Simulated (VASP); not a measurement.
# Relaxation of the cell: k-point mesh in 10 materials

VASP 6.6.1, relaxation of the cell. Wanted: cell volume within 0.2 %; lattice lengths within 0.1 %; shortest distances from each atom, periodic images included within 0.005 Å.

How a row was found: one setting at a time is tightened, the rest of the input stays as it is, and the loosest value from which all tighter runs agree with the tightest within half of the tolerance is taken.

| Material | Functional | Metallic here | Cell volume: mesh (spacing, 1/Å) | Lattice lengths: mesh (spacing, 1/Å) | Shortest distances from each atom, periodic images included: mesh (spacing, 1/Å) |
|---|---|---|---|---|---|
| Cu (Fm-3m) | LDA+U | yes | 14 × 14 × 14 (0.21) | 14 × 14 × 14 (0.21) | 7 × 7 × 7 (0.42) |
| W (Im-3m) | PBE+D4 | yes | 13 × 13 × 13 (0.21) | 13 × 13 × 13 (0.21) | 8 × 8 × 8 (0.34) |
| PtS₂ (P-3m1) | LDA | yes | 7 × 7 × 5 (0.29) | > 7 × 7 × 5 (< 0.29) | 7 × 7 × 5 (0.29) |
| MoTe₂ (P6_3/mmc) | PBEsol | no | 6 × 6 × 2 (0.34) | 7 × 7 × 2 (0.29) | 6 × 6 × 2 (0.34) |
| Pd (Im-3m) | PBE | yes | 8 × 8 × 8 (0.35) | 8 × 8 × 8 (0.35) | 7 × 7 × 7 (0.40) |
| CdS (F-43m) | r2SCAN | no | 5 × 5 × 5 (0.37) | 5 × 5 × 5 (0.37) | 4 × 4 × 4 (0.46) |
| CdS (Fm-3m) | revPBE | no | 5 × 5 × 5 (0.39) | 5 × 5 × 5 (0.39) | 5 × 5 × 5 (0.39) |
| SiC (F-43m) | HSEsol | no | 6 × 6 × 6 (0.42) | ≤ 4 × 4 × 4 (≥ 0.62) | ≤ 4 × 4 × 4 (≥ 0.62) |
| BN (F-43m) | HSE06 | no | 6 × 6 × 6 (0.51) | ≤ 4 × 4 × 4 (≥ 0.76) | ≤ 4 × 4 × 4 (≥ 0.76) |

A ≤ means that even the loosest run tried was enough; a > means that the value before the tightest run was still off, so the need isn't settled.

The spacing is the largest over the three reciprocal axes, with the factor 2π.

Which value would you start from for Sc (Fm-3m), metallic in its run?

Its own series gives Cell volume: mesh (spacing, 1/Å): 7 × 7 × 7 (0.34); Lattice lengths: mesh (spacing, 1/Å): 7 × 7 × 7 (0.34); Shortest distances from each atom, periodic images included: mesh (spacing, 1/Å): 6 × 6 × 6 (0.40). That lies within the range of the other metallic cells in the table (0.21 to 0.35 1/Å for the cell volume).

Cost: 10 timed runs behind this took 8.6 min to 3.1 h of wall time each (median 31 min), on 1 to 4 MPI ranks of various AMD EPYC and Intel Xeon processors. Among them: LDA+U relaxation, 8.6 min on 2 MPI ranks; PBE+D4 relaxation, 19 min on one MPI rank; PBE relaxation (2 runs), 17 to 22 min each on one MPI rank; HSEsol relaxation (2 atoms), 91 min on 4 MPI ranks; HSE06 relaxation (2 atoms), 2.3 h on 2 MPI ranks; LDA relaxation (3 atoms), 3.1 h on one MPI rank. Launch command of the longest: `mpirun -np 1 vasp_std > vasp.out`. The times give a sense of scale, and aren't a controlled comparison. The hosts were shared with other jobs, which can slow a run.
